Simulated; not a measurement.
YN:

```
Y N
1.0
     0.00000    2.64799    2.64799
     2.64799    0.00000    2.64799
     2.64799    2.64799    0.00000
Y N
1 1
Direct
  0.00000 0.00000 0.00000
  0.25000 0.25000 0.25000
```

The cell comes from a database or a generator and needn't be the stable form of this composition.

Base run:

```yaml
Program: an electronic-structure code
Functional: r2SCAN
Potentials_or_basis: built-in PAW
Cutoff: 500 eV
Density_cutoff: 2000 eV
k_mesh: 7 × 7 × 7
Occupations: fermi-dirac, width 0.05 eV
Spin: spin-orbit coupling, no magnetisation
```

Its results: band gap on the k mesh 2.54 eV, indirect (least direct gap 2.72 eV); pressure -1.9 GPa.

Q: The run is repeated on the same cell with these changes: functional from r2SCAN to LDA; cutoff from 500 eV to 420 eV; density cutoff from 2000 eV to 1680 eV. What comes out?

A: Band gap on the k mesh 2.03 eV, indirect (least direct gap 2.25 eV); pressure -7.1 GPa.

r2SCAN gives the wider gap, since meta-GGAs in the generalised Kohn-Sham scheme recover part of the derivative discontinuity.

Caveats: the k mesh misses the band edges, so the gap on the mesh is wider than the one along the path; the PAW data sets come from PBE, with cores solved anew for the run's functional, which leaves a small shift of forces and pressure.

Not every run made on this cell is shown here.

Wall times with 2 atoms in the input: LDA band structure with spin-orbit coupling, 8.9 s on 2 threads of Arm Neoverse V1; r2SCAN band structure with spin-orbit coupling, 24 s on 2 threads of Arm Neoverse V2. Each time covers all that its run computed. The hosts were shared, so the times are rough. The program was a development build.
